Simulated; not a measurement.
# Ge (Cmmm): further runs

The runs below take Ge through relaxation of cell and atoms, with PBEsol.

Everything below comes from runs of the program. Logs are shortened: lines on timing, memory, paths and dates and some standing lists are left out, and cuts for length are marked.

## Step 1: The structure

It takes space group Cmmm (No. 65, orthorhombic). The conventional cell has a = 2.794 Å, b = 5.201 Å, c = 2.698 Å, α = 90.00°, β = 90.00°, γ = 90.00°. Ge (site symmetry mmm) has 8 Ge at 2.70 to 2.95 Å as nearest neighbours.

This isn't the form of Ge at room conditions, which is diamond.

## Step 2: Relaxation of cell and atoms, PBEsol, target pressure 20 GPa, at which the enthalpy is minimised

input.yaml reads:

```yaml
crystal:
  lattice:
    - [1.397149, -2.600516, 0.0]
    - [1.397149, 2.600516, 0.0]
    - [0.0, 0.0, 2.698231]
  atoms:
    - { symbol: Ge, position: [0.5, 0.5, 0.0] }
hamiltonian:
  xc: pbesol
  pseudopotentials: { kind: paw }
kpoints:
  mp_grid: { grid: [11, 11, 10] }
scf:
  occupations: { method: fermi_dirac, width: 0.05 }
output:
  forces: true
  stress: true
  eigenvalues: true
  write_density: true
  write_potential: true
  elf: true
  volumetric_format: npy
relax:
  f_tol: 0.01
  max_steps: 40
  cell: { stress_tol: 0.05, p_target: 20.0 }
```

Potentials or basis: built-in PAW.

Run with:

```bash
$ dft run input.yaml --threads 2 --pin off --max-ram 5632MiB --backend cpu --events-out ev --progress --plain --runs-dir out
```

Standard output:

```text
Warning: RAYON_NUM_THREADS=2 ignored (pool sized by the plan → 2); use --threads N
Engine: dft, aarch64-unknown-linux-gnu
Pseudopotentials: kind: paw
Pseudopotential: Ge, paw, valence charge 14, recommended cutoff 420 eV (normal), Ge.paw
Functional definition: PBEsol
  exchange = pbesol_x
  correlation = pbesol_c
Crystal: 1 atoms, lattice volume = 19.607 Å³
Basis set: ecut = 420 eV, 397 PW (Γ), exchange–correlation on 40×40×40 points (8 copies of the dense FFT grid, shifted against one another)
Bands: 11, of which v1, the nominal top of the filled ones, is band 7 counted from 1 (6 counted from 0)
Symmetry: 8 space group operations
Space group: Cmmm (ITA 65), of the structure as read, at distance tolerance 2.7e-5 Å
k-points: 216 of 1210
Non-local potential: Ge, projectors of the file, l = 0: 2, l = 1: 2, l = 2: 3, l = 3: 1
PAW form: soft (Blöchl's): semilocal exchange-correlation on the pseudo side does not see the compensation charge
PAW frozen core: Ge, regenerated for the run's functional, and the local potential with it (the file was generated under x = pbe(κ = 0.804, μ = 0.2195149727645171), c = pbe(β = 0.06672455060314922))
PAW one-centre angular grid: Ge, 590 points (default); XC on 64 Gauss nodes
Initial density: superposition of atomic densities (neutral atoms: chi_scale 0, normalization atom), corrected by the library's trained network
Initial wavefunctions: pseudopotential atomic-orbital guess
Functional: x = pbesol(κ = 0.804, μ = 0.12345679012345678), c = pbesol(β = 0.046)
SCF iter   1: F=—  HF=-4253.295842 eV  |F-HF|=—  |Δ(HF+E_count)|=         —  Δρ=2.14e-3  dr2=5.91e-4  ethr=1.77e-3  ⟨swp⟩=5.7  Hψ=13884  notcnv=0
preconditioner: auto → none  [metal: Δε(μ)=0.060 eV  Ē_g=26.889 eV  σ=0.050 eV  W_gap=0.27  n_scr=8 (ndim 8)  ℏωp=31.4 eV  f_vac=0.000  D(μ)=0.48/eV (n_scr^D=0)  sad-step TF]
SCF iter   2: F=—  HF=-4253.295379 eV  |F-HF|=—  |Δ(HF+E_count)|=   4.63e-4  Δρ=1.14e-3  dr2=2.39e-4  ethr=4.22e-6  ⟨swp⟩=2.0  Hψ=5349  notcnv=0
SCF iter   3: F=—  HF=-4253.295342 eV  |F-HF|=—  |Δ(HF+E_count)|=   3.64e-5  Δρ=3.08e-4  dr2=1.40e-5  ethr=1.71e-6  ⟨swp⟩=1.2  Hψ=2416  notcnv=0
SCF iter   4: F=—  HF=-4253.295331 eV  |F-HF|=—  |Δ(HF+E_count)|=   1.09e-5  Δρ=4.05e-5  dr2=1.68e-7  ethr=9.98e-8  ⟨swp⟩=1.3  Hψ=2493  notcnv=0
iter 5 did not close the SCF: its close was put off for the readings that it lacked (scf_convergence_deferred on its scf_iter line)
SCF iter   5: F=-4253.295331 eV  HF=-4253.295331 eV  |F-HF|=1.25e-9  |Δ(HF+E_count)|=   7.49e-8  Δρ=3.73e-6  dr2=1.69e-9  ethr=1.20e-9  ⟨swp⟩=2.4  Hψ=3416  notcnv=0
SCF iter   6: F=-4253.295331 eV  HF=-4253.295331 eV  |F-HF|=3.07e-10  |Δ(HF+E_count)|=   1.68e-9  Δρ=8.93e-7  dr2=1.54e-10  ethr=1.20e-11  ⟨swp⟩=4.2  Hψ=10872  notcnv=0
SCF 1 converged in 6 iterations: F = -4253.295331 eV  dr2 = 1.54e-10
relax step   1: F+E_penalty+E_count = -4253.29533141 eV  Δ(F+E_penalty+E_count) = +0.000e0 eV  max|allowed force component| = 0.000e0 eV/Å  Δτ_max = 0.0000 Å  P = -4.060 GPa  Ω = 19.607 Å³  (6 SCF iters, dr2 threshold 1.00e-7 eV, accepted)
Crystal: 1 atoms, lattice volume = 17.215 Å³
Basis set: ecut = 420 eV, 337 PW (Γ), exchange–correlation on 40×40×40 points (8 copies of the dense FFT grid, shifted against one another)
Initial density: handed on by an earlier stage of this run
Initial wavefunctions: those handed on with the density
iter 1 solved again at ethr=9.77e-6 eV; its pass at ethr=3.10e-3 eV (dr2=1.37e-3 eV) is discarded
SCF iter   1: F=—  HF=-4253.291002 eV  |F-HF|=—  |Δ(HF+E_count)|=         —  Δρ=3.93e-3  dr2=1.38e-3  ethr=9.77e-6  ⟨swp⟩=1.1  Hψ=18899  notcnv=0
preconditioner: auto → none  [metal: Δε(μ)=0.034 eV  Ē_g=27.696 eV  σ=0.050 eV  W_gap=0.16  n_scr=4 (ndim 8)  ℏωp=33.5 eV  f_vac=0.000  D(μ)=0.47/eV (n_scr^D=0)]
SCF iter   2: F=—  HF=-4253.291448 eV  |F-HF|=—  |Δ(HF+E_count)|=   4.45e-4  Δρ=2.05e-3  dr2=3.41e-4  ethr=9.77e-6  ⟨swp⟩=1.0  Hψ=2376  notcnv=0
SCF iter   3: F=—  HF=-4253.291643 eV  |F-HF|=—  |Δ(HF+E_count)|=   1.95e-4  Δρ=2.50e-4  dr2=6.83e-6  ethr=2.43e-6  ⟨swp⟩=2.0  Hψ=3472  notcnv=0
SCF iter   4: F=—  HF=-4253.291624 eV  |F-HF|=—  |Δ(HF+E_count)|=   1.94e-5  Δρ=3.66e-5  dr2=1.48e-7  ethr=4.88e-8  ⟨swp⟩=2.0  Hψ=3894  notcnv=0
SCF iter   5: F=-4253.291623 eV  HF=-4253.291623 eV  |F-HF|=1.63e-8  |Δ(HF+E_count)|=   1.09e-7  Δρ=9.71e-6  dr2=5.79e-9  ethr=7.14e-10  ⟨swp⟩=7.9  Hψ=15115  notcnv=0
SCF 2 converged in 5 iterations: F = -4253.291623 eV  dr2 = 5.79e-9
relax step   2: F+E_penalty+E_count = -4253.29162347 eV  Δ(F+E_penalty+E_count) = +3.708e-3 eV  max|allowed force component| = 0.000e0 eV/Å  Δτ_max = 0.0000 Å  P = +5.999 GPa  Ω = 17.215 Å³  energy of the carried Pulay correction = +4.483e-4 eV  (5 SCF iters, dr2 threshold 1.00e-7 eV, accepted)
Crystal: 1 atoms, lattice volume = 15.301 Å³
Basis set: ecut = 420 eV, 307 PW (Γ), exchange–correlation on 40×40×40 points (8 copies of the dense FFT grid, shifted against one another)
iter 1 solved again at ethr=1.06e-5 eV; its pass at ethr=3.10e-3 eV (dr2=1.48e-3 eV) is discarded
[... 46 lines left out ...]
SCF 8 converged in 3 iterations: F = -4253.162361 eV  dr2 = 8.76e-10
relax step   8: F+E_penalty+E_count = -4253.16236053 eV  Δ(F+E_penalty+E_count) = -3.078e-4 eV  max|allowed force component| = 0.000e0 eV/Å  Δτ_max = 0.0000 Å  P = +19.996 GPa  Ω = 15.468 Å³  energy of the carried Pulay correction = +8.148e-4 eV  (3 SCF iters, dr2 threshold 1.10e-8 eV, accepted)
Crystal: 1 atoms, lattice volume = 15.470 Å³
iter 1 solved again at ethr=1.57e-8 eV; its pass at ethr=3.10e-3 eV (dr2=2.20e-6 eV) is discarded
SCF iter   1: F=—  HF=-4253.162640 eV  |F-HF|=—  |Δ(HF+E_count)|=         —  Δρ=1.25e-4  dr2=2.61e-6  ethr=1.57e-8  ⟨swp⟩=2.0  Hψ=18085  notcnv=0
preconditioner: auto → none  [metal: Δε(μ)=0.001 eV  Ē_g=28.478 eV  σ=0.050 eV  W_gap=0.01  n_scr=2 (ndim 8)  ℏωp=35.3 eV  f_vac=0.000  D(μ)=0.32/eV (n_scr^D=0)]
SCF iter   2: F=—  HF=-4253.162636 eV  |F-HF|=—  |Δ(HF+E_count)|=   4.08e-6  Δρ=4.66e-5  dr2=3.20e-7  ethr=1.57e-8  ⟨swp⟩=1.2  Hψ=2458  notcnv=0
SCF iter   3: F=—  HF=-4253.162636 eV  |F-HF|=—  |Δ(HF+E_count)|=   3.38e-8  Δρ=5.48e-6  dr2=2.46e-9  ethr=2.28e-9  ⟨swp⟩=1.4  Hψ=2522  notcnv=0
SCF iter   4: F=—  HF=-4253.162636 eV  |F-HF|=—  |Δ(HF+E_count)|=   2.12e-9  Δρ=2.72e-6  dr2=3.83e-10  ethr=1.76e-11  ⟨swp⟩=2.0  Hψ=3894  notcnv=0
SCF iter   5: F=—  HF=-4253.162636 eV  |F-HF|=—  |Δ(HF+E_count)|=  9.55e-11  Δρ=4.74e-7  dr2=1.48e-11  ethr=2.74e-12  ⟨swp⟩=2.0  Hψ=3550  notcnv=0
SCF iter   6: F=-4253.162636 eV  HF=-4253.162636 eV  |F-HF|=0.00e0  |Δ(HF+E_count)|=  9.09e-13  Δρ=1.87e-8  dr2=2.04e-14  ethr=1.00e-12  ⟨swp⟩=4.9  Hψ=8113  notcnv=0
SCF 9 converged in 6 iterations: F = -4253.162636 eV  dr2 = 2.04e-14
relax step   9: F+E_penalty+E_count = -4253.16263578 eV  Δ(F+E_penalty+E_count) = -2.753e-4 eV  max|allowed force component| = 0.000e0 eV/Å  Δτ_max = 0.0000 Å  P = +19.984 GPa  Ω = 15.470 Å³  energy of the carried Pulay correction = +8.144e-4 eV  (6 SCF iters, accepted)
Basis set: ecut = 420 eV, 315 PW (Γ), exchange–correlation on 36×36×36 points (8 copies of the dense FFT grid, shifted against one another)
Initial wavefunctions: pseudopotential atomic-orbital guess (no wavefunctions were taken with the density)
iter 1 solved again at ethr=1.71e-8 eV; its pass at ethr=3.10e-3 eV (dr2=2.39e-6 eV) is discarded
SCF iter   1: F=—  HF=-4253.161689 eV  |F-HF|=—  |Δ(HF+E_count)|=         —  Δρ=1.65e-4  dr2=8.68e-7  ethr=1.71e-8  ⟨swp⟩=3.0  Hψ=19192  notcnv=0
preconditioner: auto → none  [metal: Δε(μ)=0.002 eV  Ē_g=28.477 eV  σ=0.050 eV  W_gap=0.01  n_scr=2 (ndim 8)  ℏωp=35.3 eV  f_vac=0.000  D(μ)=0.32/eV (n_scr^D=0)]
SCF iter   2: F=—  HF=-4253.161674 eV  |F-HF|=—  |Δ(HF+E_count)|=   1.48e-5  Δρ=1.46e-4  dr2=1.29e-6  ethr=6.20e-9  ⟨swp⟩=2.0  Hψ=3894  notcnv=0
SCF iter   3: F=—  HF=-4253.161675 eV  |F-HF|=—  |Δ(HF+E_count)|=   3.74e-7  Δρ=2.86e-5  dr2=2.70e-8  ethr=6.20e-9  ⟨swp⟩=2.7  Hψ=3802  notcnv=0
SCF iter   4: F=—  HF=-4253.161675 eV  |F-HF|=—  |Δ(HF+E_count)|=   3.78e-9  Δρ=4.48e-6  dr2=1.42e-9  ethr=1.93e-10  ⟨swp⟩=2.0  Hψ=3892  notcnv=0
SCF iter   5: F=-4253.161675 eV  HF=-4253.161675 eV  |F-HF|=0.00e0  |Δ(HF+E_count)|=  9.19e-11  Δρ=1.09e-7  dr2=9.38e-13  ethr=1.00e-12  ⟨swp⟩=3.9  Hψ=9736  notcnv=0
SCF 10 converged in 5 iterations: F = -4253.161675 eV  dr2 = 9.38e-13
relax step  10: F+E_penalty+E_count = -4253.16167461 eV  Δ(F+E_penalty+E_count) = +9.612e-4 eV  max|allowed force component| = 0.000e0 eV/Å  Δτ_max = 0.0000 Å  P = +19.988 GPa  Ω = 15.470 Å³  stress off target by 4.23e-2 GPa  SCF on the basis re-selected at this cell (its energy is not comparable with the rows above)  (5 SCF iters)
basis re-selected at this cell: Δ(F+E_penalty+E_count) = +9.612e-4 eV, ΔP = +0.003 GPa vs the last step (what re-selecting the basis moved, of the pressure what is left beyond the Pulay correction that the steps carried, after the strain that the cell walked since its last selection, with what the two solves' SCF thresholds leave and, on support functions, any second-order correction that the steps lacked; it is no measure of the basis error at this ecutwfc). The dense FFT grid was sized anew with the basis: this SCF ran on 18×18×18 points, the steps before it on 20×20×20, so part of this shift can come from that change (see relax.cell in the input reference). This SCF's stress stands 4.23e-2 GPa from its target on what of the cell is left free (relax.cell.stress_tol is 5.00e-2 GPa) and its largest allowed force component is 0.00e0 eV/Å (relax.f_tol is 1.00e-2 eV/Å): within both
SCF converged after 5 iterations
Free energy (F): -4253.161675 eV
Harris-Foulkes:  -4253.161675 eV  (|F-HF|=0.00e0)
Internal energy: -4253.159008 eV  (E = F + TS)
E sigma→0 (E₀):  -4253.160341 eV
Entropy (-TS):   -0.002667 eV (-2.667 meV/atom)
Fermi energy:    14.169336 eV
--- Per-component energies (eV) ---
  E_band       = -74.228766
  E_kinetic    = 114.203577
  E_local      = -1996.362255  (includes V_loc(G=0)·N_el)
  E_nonlocal   = 419.297272
  E_hartree    = 883.060602
  E_xc         = -76.774950
  E_vxc        = -67.042915  (∫ρ·V_xc dr)
  E_paw        = -1977.619406  (= ΣΔE_a)
  E_vpaw       = -310.445962  (= ΣTr[D̂ρ^β])
  E_aug_tail   = 0.000316  (compensation charges beyond the density's cutoff)
  E_ewald      = -1619.882100
  E_core_change = 0.917936  (= ΣΔE_core)
  E_smearing   = -0.002667  (= −TS)
  E_closure    = 0.000000  (closes the sum)
  Σ components = -4253.161675   (vs F -4253.161675, Δ=0.00e0)
--- Forces (eV/Å), atoms counted from 1 ---
  atom   1  Ge    -0.00000000     0.00000000    -0.00000000
  max |Σ_I F_I| component: 8.02e-30 eV/Å
--- Stress (GPa, compression-positive) ---
       20.026835      -0.000000       0.000000
       -0.000000      19.957698      -0.000000
        0.000000      -0.000000      19.978698
  P = ⅓ Tr σ = 19.9877 GPa (199.877 kbar)
--- Band table (eV; the first three rows and the last of 216) ---
  k-point 0: bands = ["-10.9139", "-10.7546", "-10.7195", "-10.4937", "-10.4855", "-0.9391", "21.6833", "24.0478", "24.6722", "25.0337", "29.1706"]
  k-point 1: bands = ["-10.8820", "-10.7526", "-10.7177", "-10.5054", "-10.4970", "-0.7043", "18.7330", "24.2908", "24.9162", "27.9603", "29.4071"]
  k-point 2: bands = ["-10.7992", "-10.7471", "-10.7130", "-10.5359", "-10.5270", "0.0002", "14.8899", "24.9971", "25.6258", "29.8723", "30.8522"]
  k-point 215: bands = ["-10.8120", "-10.7741", "-10.6362", "-10.5008", "-10.3804", "9.5519", "11.3415", "12.0887", "17.2583", "23.3534", "28.9866"]
--- Relaxed structure (9 steps of the walk, 9 accepted, 1 SCFs on fresh bases) ---
  F+E_penalty+E_count = -4253.16167461 eV   max|allowed force component| = 0.000e0 eV/Å   (the final SCF, on the basis selected at the relaxed cell)
  cell:  # Å, volume = 15.4704 Å³
    - [1.3157011416836493, -2.3369479257370878, 0.0]
    - [1.3157011416836493, 2.3369479257370878, 0.0]
    - [0.0, 0.0, 2.515733899199462]
  atoms:
    - { symbol: Ge, position: [0.5, 0.5, 0.0] }
```

Wall time 17 s (2 threads of Arm Neoverse V1, shared host); peak memory 0.34 GiB.

What came out:

| Item | Value |
| --- | --- |
| Free energy | -4253.1617 eV |
| Relaxed volume | 15.47 Å³/atom |
| Relaxed cell | a = 2.682 Å, b = 2.682 Å, c = 2.516 Å, α = 90.00°, β = 90.00°, γ = 121.24° |
| Space group after relaxing (to 0.05 Å) | Cmmm (No. 65) |
| Energy change on relaxing (the enthalpy is what falls) | +133.7 meV/atom |
| Ionic steps | 10 |
| Pressure after relaxing | 20.0 GPa |
| Band gap on the k mesh | none (metal or under the smearing width) |

The path:
| step | energy change (eV) | largest force (eV/Å) | volume (Å³) |
| --- | --- | --- | --- |
| 1 | 0.0000 | 0.0000 | 19.61 |
| 2 | 0.0037 | 0.0000 | 17.21 |
| 3 | 0.1548 | 0.0000 | 15.30 |
| 4 | 0.1336 | 0.0000 | 15.46 |
| 5 | 0.1332 | 0.0000 | 15.47 |
| 6 | 0.1335 | 0.0000 | 15.46 |
| 7 | 0.1333 | 0.0000 | 15.47 |
| 8 | 0.1330 | 0.0000 | 15.47 |
| 9 | 0.1327 | 0.0000 | 15.47 |
| 10 | 0.1337 | 0.0000 | 15.47 |

Final structure:
```
Ge
1.0
     1.31570   -2.33695    0.00000
     1.31570    2.33695    0.00000
     0.00000    0.00000    2.51573
Ge
1
Direct
  0.50000 0.50000 0.00000
```

Caveat: the volume moved by over 15 %; the plane-wave basis is chosen anew once the cell has moved, so the energies of steps on either side of that aren't comparable; the PAW data sets come from PBE, with cores solved anew for the run's functional, which leaves a small shift of forces and pressure.

## Step 3: Relaxation of cell and atoms, PBEsol, target pressure 30 GPa, at which the enthalpy is minimised

Changes to input.yaml since step 2:

```diff
@@ -18,6 +18,2 @@
   eigenvalues: true
-  write_density: true
-  write_potential: true
-  elf: true
-  volumetric_format: npy
 relax:
@@ -25,2 +21,2 @@
   max_steps: 40
-  cell: { stress_tol: 0.05, p_target: 20.0 }
+  cell: { stress_tol: 0.05, p_target: 30.0 }
```

Potentials or basis: built-in PAW.

Run with:

```bash
$ dft run input.yaml --threads 2 --pin off --max-ram 5632MiB --backend cpu --events-out ev --progress --plain --runs-dir out
```

It took 15 s on 2 threads of Arm Neoverse V1, shared host; peak memory 0.34 GiB.

Results (log left out):

- Free energy: -4253.0259 eV
- Relaxed volume: 14.60 Å³/atom
- Relaxed cell: a = 2.662 Å, b = 2.662 Å, c = 2.447 Å, α = 90.00°, β = 90.00°, γ = 122.66°
- Space group after relaxing (to 0.05 Å): Cmmm (No. 65)
- Energy change on relaxing (the enthalpy is what falls): +269.5 meV/atom
- Ionic steps: 9
- Pressure after relaxing: 30.0 GPa
- Band gap on the k mesh: none (metal or under the smearing width)

Step by step:
| step | energy change (eV) | largest force (eV/Å) | volume (Å³) |
| --- | --- | --- | --- |
| 1 | 0.0000 | 0.0000 | 19.61 |
| 2 | 0.0079 | 0.0000 | 17.12 |
| 3 | 0.2016 | 0.0000 | 14.98 |
| 4 | 0.2735 | 0.0000 | 14.57 |
| 5 | 0.2658 | 0.0000 | 14.61 |
| 6 | 0.2656 | 0.0000 | 14.61 |
| 7 | 0.2680 | 0.0000 | 14.60 |
| 8 | 0.2683 | 0.0000 | 14.60 |
| 9 | 0.2695 | 0.0000 | 14.60 |

Final structure:
```yaml
crystal:
  lattice:
    - [1.27705, -2.33543, 0.00000]
    - [1.27705, 2.33543, 0.00000]
    - [0.00000, 0.00000, 2.44698]
  atoms:
    - { symbol: Ge, position: [0.50000, 0.50000, 0.00000] }
```

Levels at points of the mesh, in eV from the Fermi level:
```csv
k point,band 4,band 5,band 6,band 7,band 8,band 9,band 10,band 11
"(0.00, 0.00, 0.00)",-24.75,-24.72,-15.74,8.23,9.67,11.20,11.37,14.64
"(0.00, 0.00, -0.50)",-24.87,-24.84,-10.37,-7.93,14.06,15.67,18.85,18.96
```

Caveat: the volume moved by over 15 %; the plane-wave basis is chosen anew once the cell has moved, so the energies of steps on either side of that aren't comparable; the PAW data sets come from PBE, with cores solved anew for the run's functional, which leaves a small shift of forces and pressure.
